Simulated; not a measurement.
# Al2O3 under changes of volume

One of the cells (9.000 Å³/atom); the others are scaled copies at fixed shape and fractional positions:

```
Al O
1.0
     1.50084    0.86651    5.76671
    -1.50084    0.86651    5.76671
     0.00000   -1.73302    5.76671
Al O
2 3
Direct
  0.30674 0.30674 0.30674
  0.80706 0.80706 0.80706
  0.19349 0.19349 0.19349
  0.41788 0.41788 0.41788
  0.97183 0.97183 0.97183
```

Measurements of this composition are mostly on another form, of space group No. 167.

```yaml
Program: an electronic-structure code
Functional: PBE
Potentials_or_basis: all-electron LAPW, scalar-relativistic
Cutoff: 478 eV (chosen from the basis error)
Basis_error_allowed: 0.001 eV/atom
k_mesh: 10 × 10 × 10
Occupations: fermi-dirac, width 0.05 eV
Spin: no spin polarisation
```

| volume (Å³/atom) | energy over the lowest point (meV/atom) | pressure (GPa) | gap on the mesh (eV) | largest force (eV/Å) |
| --- | --- | --- | --- | --- |
| 8.460 | 60.42 | 24.7 | 4.87 | 0.258 |
| 8.640 | ? | ? | ? | ? |
| 8.820 | 18.62 | 12.9 | 4.49 | 0.136 |
| 9.000 | 7.10 | 7.7 | 4.31 | 0.081 |
| 9.180 | 1.07 | 3.1 | 4.14 | 0.030 |
| 9.360 | 0.00 | -1.1 | 3.97 | 0.018 |
| 9.539 | 3.45 | -4.9 | 3.80 | 0.062 |

**Question.** What does the run at 8.640 Å³/atom give?

**Answer.** Energy over the lowest point 36.18 meV/atom; pressure 18.5 GPa; gap on the mesh 4.68 eV; largest force 0.195 eV/Å.

Worked out: A Birch-Murnaghan fit of order 3 (a polynomial in V^(-2/3)) to the other rows has its minimum at 9.31 Å³/atom with B0 = V·E''(V) = 214 GPa and B' = 4.0 at fixed shape and positions, which overstates the stiffness. It gives 36.19 meV/atom at 8.640 Å³/atom, against the run's 36.18, and -dE/dV = 18.5 GPa, against 18.5. A straight line through the other rows of the gap, of slope -8.88 eV per unit of ln V (its deformation potential), gives 4.68 eV, against the run's 4.68.

Energies are extrapolated to zero smearing.

A mesh can miss the band edges.

Cost: 7 timed runs behind this (PBE single point; inputs of 5 atoms) took 46 to 47 s of wall time each (median 47 s), on 4 threads of Arm Neoverse V1. Launch command: `dft run input.yaml --threads 4 --pin off --max-ram 12288MiB --backend cpu --events-out ev --progress --plain --runs-dir out`. The hosts were shared with other jobs. The program was a development build.
